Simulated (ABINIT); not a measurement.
Write the native input for ABINIT 10.8.3 (patched build) that does the following.

```
Task                                            : equation of state
Functional                                      : PBE
Potentials or basis                             : JTH PAW PBE v2.0
Cutoff                                          : 463 eV
k mesh                                          : 10 × 8 × 7
Occupations                                     : fermi-dirac, width 0.05 eV
Spin                                            : no spin polarisation
Fine-grid cutoff                                : 925.187 eV
Exchange and correlation inside the PAW spheres : full angular mesh (pawxcdev 0, this build's default; the released program takes 1)
```

The system is Ga.

```
CELL_PARAMETERS angstrom
2.77842 0.00000 0.00000
0.00000 3.28161 0.00000
-1.34343 0.00000 3.99027
ATOMIC_POSITIONS crystal
Ga 0.13460 0.75000 0.77017
Ga 0.86540 0.25000 0.22983
```

This isn't the form of Ga at room conditions, which is orthorhombic.

One way to write it, as run:

run.abi

```
# Datasets: one volume each
ndtset 7
getwfk -1
scalecart1 3*0.9795861087
scalecart2 3*0.9864848297
scalecart3 3*0.9932883884
scalecart4 3*1.0000000000
scalecart5 3*1.0066227096
scalecart6 3*1.0131594038
scalecart7 3*1.0196128224

# Pseudopotentials
pp_dirpath "./"
pseudos "Ga.GGA_PBE-JTH.xml"

# Structure
acell 5.2504567991 6.2013418613 7.9564173689
rprim
     1.0000000000     0.0000000000     0.0000000000
     0.0000000000     1.0000000000     0.0000000000
    -0.3190778872     0.0000000000     0.9477284959
ntypat 1
znucl 31
natom 2
typat 1 1
xred
     0.1345962700     0.7500000000     0.7701668300
     0.8654037300     0.2500000000     0.2298331700
chkprim 0
chksymtnons 0
tolsym 1.0e-6

# Plane-wave basis
ecut 17.0
pawecutdg 34.0

# k points
kptopt 1
ngkpt 10 8 7
nshiftk 1
shiftk 0.0 0.0 0.0

# Exchange and correlation
ixc 11

# Bands and occupations
nband 17
occopt 3
tsmear 0.05 eV

# SCF cycle
nstep 100
tolvrs 1.0e-9

# Output
iomode 3
prtwf 1
prtden 0
prteig 0
prtebands 0
enunit 1
```

Potentials or basis: JTH PAW PBE v2.0.

Command:

```bash
$ abinit run.abi > log 2>&1
```

Results of the run:

* Equilibrium volume: 19.22 Å³/atom (rough: see the caveat)
* Bulk modulus at fixed shape and positions: 49 GPa (rough)

Caveat: pressures at fixed basis lie under the slope of the energies; the minimum lies near or beyond the end of the volumes run; the cell was scaled at fixed shape and fractional positions, which overstates the stiffness of a crystal with free parameters, most of all of layers and chains.

Run time: 6 min on 1 thread of Arm Neoverse V1, with other jobs on the host, peak memory 0.2 GiB.
